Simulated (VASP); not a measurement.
# LaSe (Fm-3m) in VASP: further runs

Runs on LaSe. Level: PBE. Tasks: electric field gradients.

Program: VASP 6.6.1. These are calculated values, not measurements. Logs are shortened: lines on timing, memory, paths and dates and some standing lists are left out, and cuts for length are marked.

## (1) The structure

It takes space group Fm-3m (No. 225, cubic). Conventional cell: a = 6.048 Å, b = 6.048 Å, c = 6.048 Å, α = 90.00°, β = 90.00°, γ = 90.00°. Around La (site symmetry m-3m) lie 6 Se at 3.02 Å. Se (site symmetry m-3m) has 6 La at 3.02 Å as nearest neighbours.

## (2) Electric field gradients, PBE (volume scaled by 1.025, PAW files)

INCAR reads:

```
PREC = Accurate ; ENCUT = 520
EDIFF = 1E-8 ; ISMEAR = -1
SIGMA = 0.02 ; LREAL = False
LASPH = True ; NELM = 60
ALGO = Normal ; ISIF = 2
LWAVE = False ; LCHARG = False
GGA = PE ; LEFG = True
NBANDS = 16
```

KPOINTS reads:

```
regular mesh
0
Gamma
  7 7 7
```

POSCAR reads:

```
LaSe
1.0
    0.0000000000      3.0489928689      3.0489928689
    3.0489928689      0.0000000000      3.0489928689
    3.0489928689      3.0489928689      0.0000000000
La Se
1 1
Direct
    0.0000000000      0.0000000000      0.0000000000
    0.5000000000      0.5000000000      0.5000000000
```

Potentials or basis: VASP PAW PBE potentials, release 64 (La, Se).

Launch:

```console
> cat potpaw_PBE.64/La/POTCAR potpaw_PBE.64/Se/POTCAR > POTCAR
> mpirun -np 1 vasp_std > vasp.out
```

OUTCAR:

```text
PREC = Accurate
   ENCUT = 520
   EDIFF = 1E-8
   ISMEAR = -1
   LREAL = False
   LASPH = True
   NELM = 60
   ISIF = 2
   GGA = PE

 ion  position               nearest neighbor table
   1  0.000  0.000  0.000-   2 3.05   2 3.05   2 3.05   2 3.05   2 3.05   2 3.05
   2  0.500  0.500  0.500-   1 3.05   1 3.05   1 3.05   1 3.05   1 3.05   1 3.05

  LATTYP: Found a face centered cubic cell.
 ALAT       =     6.0979857378

  Lattice vectors:

 A1 = (   0.0000000000,   3.0489928689,   3.0489928689)
 A2 = (   3.0489928689,   0.0000000000,   3.0489928689)
 A3 = (   3.0489928689,   3.0489928689,   0.0000000000)

Analysis of symmetry for initial positions (statically):
=====================================================================
 Subroutine PRICEL returns:
 Original cell was already a primitive cell.

 Routine SETGRP: Setting up the symmetry group for a
 face centered cubic supercell.

 Subroutine GETGRP returns: Found 48 space group operations
 (whereof 48 operations were pure point group operations)
 out of a pool of 48 trial point group operations.

The static configuration has the point symmetry O_h .

Analysis of symmetry for dynamics (positions and initial velocities):
=====================================================================
 Subroutine PRICEL returns:
 Original cell was already a primitive cell.

 Routine SETGRP: Setting up the symmetry group for a
 face centered cubic supercell.

 Subroutine GETGRP returns: Found 48 space group operations
 (whereof 48 operations were pure point group operations)
 out of a pool of 48 trial point group operations.

The dynamic configuration has the point symmetry O_h .

 Subroutine INISYM returns: Found 48 space group operations
 (whereof 48 operations are pure point group operations),
 and found     1 'primitive' translations

----------------------------------------------------------------------------------------

                                     Primitive cell

  volume of cell :      56.6891

  direct lattice vectors                    reciprocal lattice vectors
     0.000000000  3.048992869  3.048992869    -0.163988576  0.163988576  0.163988576
     3.048992869  0.000000000  3.048992869     0.163988576 -0.163988576  0.163988576
     3.048992869  3.048992869  0.000000000     0.163988576  0.163988576 -0.163988576

  length of vectors
     4.311927067  4.311927067  4.311927067     0.284036546  0.284036546  0.284036546

  position of ions in fractional coordinates (direct lattice)
     0.000000000  0.000000000  0.000000000
     0.500000000  0.500000000  0.500000000

  ion indices of the primitive-cell ions
   primitive index   ion index
                 1           1
                 2           2

----------------------------------------------------------------------------------------

 KPOINTS: regular mesh

Automatic generation of k-mesh.
 Grid dimensions read from file:
 generate k-points for:    7    7    7

 Generating k-lattice:

  Cartesian coordinates                     Fractional coordinates (reciprocal lattice)
    -0.023426939  0.023426939  0.023426939     0.142857143  0.000000000  0.000000000
     0.023426939 -0.023426939  0.023426939     0.000000000  0.142857143  0.000000000
     0.023426939  0.023426939 -0.023426939     0.000000000  0.000000000  0.142857143

  Length of vectors
     0.040576649  0.040576649  0.040576649

  Shift w.r.t. Gamma in fractional coordinates (k-lattice)
     0.000000000  0.000000000  0.000000000

 Subroutine IBZKPT returns following result:
 ===========================================

 Found     20 irreducible k-points:

 Following reciprocal coordinates:
            Coordinates               Weight
  0.000000  0.000000  0.000000      1.000000
  0.142857  0.000000  0.000000      8.000000
  0.285714  0.000000  0.000000      8.000000
  0.428571  0.000000  0.000000      8.000000
  0.142857  0.142857  0.000000      6.000000
  0.285714  0.142857  0.000000     24.000000
[... 12 lines left out ...]
 -0.428571  0.428571  0.142857     24.000000
 -0.285714  0.428571  0.142857     24.000000
   k-points           NKPTS =     20   k-points in BZ     NKDIM =     20   number of bands    NBANDS=     16
   number of dos      NEDOS =    301   number of ions     NIONS =      2
   total plane-waves  NPLWV =  32768
   dimension x,y,z NGX =    32 NGY =   32 NGZ =   32
   dimension x,y,z NGXF=    64 NGYF=   64 NGZF=   64
   ions per type =               1   1
   NGX,Y,Z   is equivalent  to a cutoff of  12.34, 12.34, 12.34 a.u.
   NGXF,Y,Z  is equivalent  to a cutoff of  24.68, 24.68, 24.68 a.u.
 SYSTEM =  unknown system
   PREC   = accura    normal or accurate (medium, high low for compatibility)
   ISTART =      0    job   : 0-new  1-cont  2-samecut
   ICHARG =      2    charge: 1-file 2-atom 10-const
   ISPIN  =      1    spin polarized calculation?
   LNONCOLLINEAR =      F non collinear calculations
   LSORBIT =      F    spin-orbit coupling
   LASPH  =      T    aspherical Exc in radial PAW
   ENCUT  =  520.0 eV  38.22 Ry    6.18 a.u.   8.02  8.02  8.02*2*pi/ulx,y,z
   NELM   =     60;   NELMIN=  2; NELMDL= -5     # of ELM steps
   EDIFF  = 0.1E-07   stopping-criterion for ELM
   LREAL  =      F    real-space projection
   EDIFFG = 0.1E-06   stopping-criterion for IOM
   NSW    =      0    number of steps for IOM
   IBRION =     -1    ionic relax: 0-MD 1-quasi-New 2-CG
   NFREE  =      0    steps in history (QN), initial steepest desc. (CG)
   ISIF   =      2    stress and relaxation
   ISYM   =      2    0-nonsym 1-usesym 2-fastsym
   POTIM  = 0.5000    time-step for ionic-motion
   TEBEG  =    0.0;   TEEND  =   0.0 temperature during run
   PSTRESS=    0.0 pullay stress
   NELECT =      17.0000    total number of electrons
   NUPDOWN=      -1.0000    fix difference up-down
   EMIN   =  10.00;   EMAX   =-10.00  energy-range for DOS
   EFERMI =   0.00;   METHOD = LEGACY
   ISMEAR =    -1;   SIGMA  =   0.02  broadening in eV -4-tet -1-fermi 0-gaus
   EFERMI_NEDOS =   21; number of points for ismear=-14 and -15
   IALGO  =     38    algorithm
   IMIX   =      4    mixing-type and parameters
     AMIX     =   0.40;   BMIX     =  1.00
     AMIX_MAG =   1.60;   BMIX_MAG =  1.00
  volume/ion in A,a.u.               =      28.34       191.28
  Fermi-wavevector in a.u.,A,eV,Ry     =   1.095783  2.070730 16.337078  1.200741
  Thomas-Fermi vector in A             =   2.232113
   LORBIT       =      0    0 simple, 1 ext, 2 COOP (PROOUT), +10 PAW based schemes
   GGA     = PE    functional components
   LHFCALC =     F    Hartree Fock is set to
   AEXX    =    0.0000 exact exchange contribution
   IVDW    =     0    specifies the selected vdW correction
   LEPSILON=     F    determine dielectric tensor
   LRPA    =     F    only Hartree local field effects (RPA)
 non-spin polarized calculation
  energy-cutoff  :      520.00
  volume of cell :       56.69
 maximum number of plane-waves:      1541
   NGX = 17   NGY = 17   NGZ = 17

 number of electron      17.0000002 magnetization

 Free energy of the ion-electron system (eV)
  ---------------------------------------------------
  ext. energy  EPLUGINS =         0.00000000
  ---------------------------------------------------
  free energy    TOTEN  =       -12.37066059 eV

  energy without entropy =      -12.36718251  energy(sigma->0) =      -12.36892155

 E-fermi :   7.9752     XC(G=0):  -9.7913

 val. band max:        7.9539423881   @ k =  -0.1429   0.1429   0.0000
 cond. band min:       7.9923645856   @ k =   0.0000   0.0000   0.0000
 fundamental gap:      0.0384221975
 Fermi energy:         7.9752174067

 k-point     1 :       0.0000    0.0000    0.0000
  band No.  band energies     occupation
      1     -25.4625      2.00000
      2      -9.0513      2.00000
      3      -9.0513      2.00000
      4      -9.0513      2.00000
      5      -6.2459      2.00000
      6       4.9161      2.00000
[... 8 lines left out ...]
     15       9.0284      0.00000
     16       9.6026      0.00000
[... 343 lines left out ...]
 k-point    20 :      -0.2857    0.4286    0.1429
  band No.  band energies     occupation
      1     -25.4034      2.00000
      2      -9.5159      2.00000
      3      -9.4060      2.00000
      4      -9.2456      2.00000
      5      -5.6225      2.00000
      6       3.3449      2.00000
[... 8 lines left out ...]
     15       9.5420      0.00000
     16       9.9843      0.00000

------------------------ aborting loop because EDIFF is reached ----------------------------------------

  FORCE on cell =-STRESS in cart. coord.  units (eV):
  Direction    XX          YY          ZZ          XY          YZ          ZX
  --------------------------------------------------------------------------------------
  -------------------------------------------------------------------------------------
  Total        0.0860562      0.0860562      0.0860562      0.0000000      0.0000000      0.0000000
  in kB        2.4321684      2.4321684      2.4321684      0.0000000      0.0000000      0.0000000
  external PRESSURE =       2.4321684 kB  Pullay stress =       0.0000000 kB

 VOLUME and BASIS-vectors are now :
 -----------------------------------------------------------------------------
  energy-cutoff  :      520.00
  volume of cell :       56.69
      direct lattice vectors                 reciprocal lattice vectors
     0.000000000  3.048992869  3.048992869    -0.163988576  0.163988576  0.163988576
     3.048992869  0.000000000  3.048992869     0.163988576 -0.163988576  0.163988576
     3.048992869  3.048992869  0.000000000     0.163988576  0.163988576 -0.163988576

 POSITION                                       TOTAL-FORCE (eV/Angst)
 -----------------------------------------------------------------------------------
      0.00000      0.00000      0.00000        -0.000000      0.000000     -0.000000
      3.04899      3.04899      3.04899         0.000000     -0.000000      0.000000
 -----------------------------------------------------------------------------------
    total drift:                                0.000000     -0.000000     -0.000000

  FREE ENERGIE OF THE ION-ELECTRON SYSTEM (eV)
  ---------------------------------------------------
  free  energy   TOTEN  =       -12.3706605907 eV

  energy  without entropy=      -12.3671825086  energy(sigma->0) =      -12.36892155

 Electric field gradients (V/A^2)
---------------------------------------------------------------------
 ion       V_xx      V_yy      V_zz      V_xy      V_xz      V_yz
---------------------------------------------------------------------
   1      -0.000    -0.000     0.000    -0.000    -0.000    -0.000
   2      -0.000     0.000    -0.000     0.000     0.000     0.000
---------------------------------------------------------------------

 Electric field gradients after diagonalization (V/A^2)
 (convention: |V_zz| > |V_xx| > |V_yy|)
----------------------------------------------------------------------
 ion       V_xx      V_yy      V_zz     asymmetry (V_yy - V_xx)/ V_zz
----------------------------------------------------------------------
   1       0.000     0.000    -0.000       0.000
   2      -0.000    -0.000     0.000       0.000
----------------------------------------------------------------------

           NMR quadrupolar parameters

 Cq : quadrupolar parameter    Cq=e*Q*V_zz/h
 eta: asymmetry parameters     (V_yy - V_xx)/ V_zz
 Q  : nuclear electric quadrupole moment in mb (millibarn)
----------------------------------------------------------------------
 ion       Cq(MHz)       eta       Q (mb)
----------------------------------------------------------------------
   1      -0.000       0.000       1.000
   2       0.000       0.000       1.000
----------------------------------------------------------------------
```

It took 47 s on 1 thread of Intel Xeon Platinum 8375C at 2.90GHz (Ice Lake), shared host; peak memory 0.19 GiB.

Results:

| Property | Result |
| --- | --- |
| Free energy | -12.3707 eV |
| Pressure | 0.2 GPa |
| Band gap on the k mesh | none (metal or under the smearing width) |

Electric field gradients, principal values (V/Å²):
```
atom    Vxx    Vyy    Vzz
1 La  0.000  0.000  0.000
2 Se  0.000  0.000  0.000
```

The run has no spin-orbit coupling, so splittings on La are missing.

## (3) Electric field gradients, PBE

INCAR reads:

```
  PREC = Accurate
  ENCUT = 520
  EDIFF = 1E-8
  ISMEAR = -1
  SIGMA = 0.02
  LREAL = False
  LASPH = True
  NELM = 80
  ALGO = Fast
  ISIF = 2
  LWAVE = False
  LCHARG = False
  GGA = PE
  LEFG = True
  NBANDS = 16
```

KPOINTS reads:

```
Automatic mesh
0
Gamma
  7 7 7
```

POSCAR reads:

```
LaSe
1.0
    0.0000000000      3.0240000000      3.0240000000
    3.0240000000      0.0000000000      3.0240000000
    3.0240000000      3.0240000000      0.0000000000
La Se
1 1
Direct
    0.0000000000      0.0000000000      0.0000000000
    0.5000000000      0.5000000000      0.5000000000
```

Potentials or basis: VASP PAW PBE potentials, release 64 (La, Se).

Launch:

```console
> cat potpaw_PBE.64/La/POTCAR potpaw_PBE.64/Se/POTCAR > POTCAR
> mpirun -np 1 vasp_std > vasp.out
```

OUTCAR:

```text
PREC = Accurate
   ENCUT = 520
   EDIFF = 1E-8
   ISMEAR = -1
   LREAL = False
   LASPH = True
   NELM = 80
   ISIF = 2
   GGA = PE

 ion  position               nearest neighbor table
   1  0.000  0.000  0.000-   2 3.02   2 3.02   2 3.02   2 3.02   2 3.02   2 3.02
   2  0.500  0.500  0.500-   1 3.02   1 3.02   1 3.02   1 3.02   1 3.02   1 3.02

  LATTYP: Found a face centered cubic cell.
 ALAT       =     6.0480000000

  Lattice vectors:

 A1 = (   0.0000000000,   3.0240000000,   3.0240000000)
 A2 = (   3.0240000000,   0.0000000000,   3.0240000000)
 A3 = (   3.0240000000,   3.0240000000,   0.0000000000)

Analysis of symmetry for initial positions (statically):
=====================================================================
 Subroutine PRICEL returns:
 Original cell was already a primitive cell.

 Routine SETGRP: Setting up the symmetry group for a
 face centered cubic supercell.

[... 562 lines left out ...]
  volume of cell :       55.31
      direct lattice vectors                 reciprocal lattice vectors
     0.000000000  3.024000000  3.024000000    -0.165343915  0.165343915  0.165343915
     3.024000000  0.000000000  3.024000000     0.165343915 -0.165343915  0.165343915
     3.024000000  3.024000000  0.000000000     0.165343915  0.165343915 -0.165343915

 POSITION                                       TOTAL-FORCE (eV/Angst)
 -----------------------------------------------------------------------------------
      0.00000      0.00000      0.00000        -0.000000      0.000000      0.000000
      3.02400      3.02400      3.02400         0.000000     -0.000000     -0.000000
 -----------------------------------------------------------------------------------
    total drift:                                0.000000     -0.000000     -0.000000

  FREE ENERGIE OF THE ION-ELECTRON SYSTEM (eV)
  ---------------------------------------------------
  free  energy   TOTEN  =       -12.3607648940 eV

  energy  without entropy=      -12.3574625497  energy(sigma->0) =      -12.35911372

 Electric field gradients (V/A^2)
---------------------------------------------------------------------
 ion       V_xx      V_yy      V_zz      V_xy      V_xz      V_yz
---------------------------------------------------------------------
   1      -0.000    -0.000     0.000     0.000     0.000     0.000
   2      -0.000    -0.000    -0.000    -0.000    -0.000    -0.000
---------------------------------------------------------------------

 Electric field gradients after diagonalization (V/A^2)
 (convention: |V_zz| > |V_xx| > |V_yy|)
----------------------------------------------------------------------
 ion       V_xx      V_yy      V_zz     asymmetry (V_yy - V_xx)/ V_zz
----------------------------------------------------------------------
   1      -0.000    -0.000     0.000       0.000
   2       0.000     0.000    -0.000       0.000
----------------------------------------------------------------------

           NMR quadrupolar parameters

 Cq : quadrupolar parameter    Cq=e*Q*V_zz/h
 eta: asymmetry parameters     (V_yy - V_xx)/ V_zz
 Q  : nuclear electric quadrupole moment in mb (millibarn)
----------------------------------------------------------------------
 ion       Cq(MHz)       eta       Q (mb)
----------------------------------------------------------------------
   1       0.000       0.000       1.000
   2      -0.000       0.000       1.000
----------------------------------------------------------------------
```

Run time: 1.8 min. Hardware: 1 thread of Intel Xeon Platinum 8375C at 2.90GHz (Ice Lake), shared host; peak memory 0.2 GiB.

What came out:

```
Free energy            : -12.3608 eV
Pressure               : 2.1 GPa
Band gap on the k mesh : none (metal or under the smearing width)
```

Levels at points of the mesh, in eV from the Fermi level:
| k point | band 5 | band 6 | band 7 | band 8 | band 9 | band 10 | band 11 | band 12 | band 13 | band 14 |
| --- | --- | --- | --- | --- | --- | --- | --- | --- | --- | --- |
| (0.00, 0.00, 0.00) | -14.27 | -3.06 | -3.06 | -3.06 | 0.01 | 0.01 | 0.01 | 0.91 | 0.91 | 1.06 |

Electric field gradients, principal values (V/Å²):
```csv
atom,Vxx,Vyy,Vzz
1 La,0.000,0.000,0.000
2 Se,0.000,0.000,0.000
```

(Continued in part 2 of 2.)
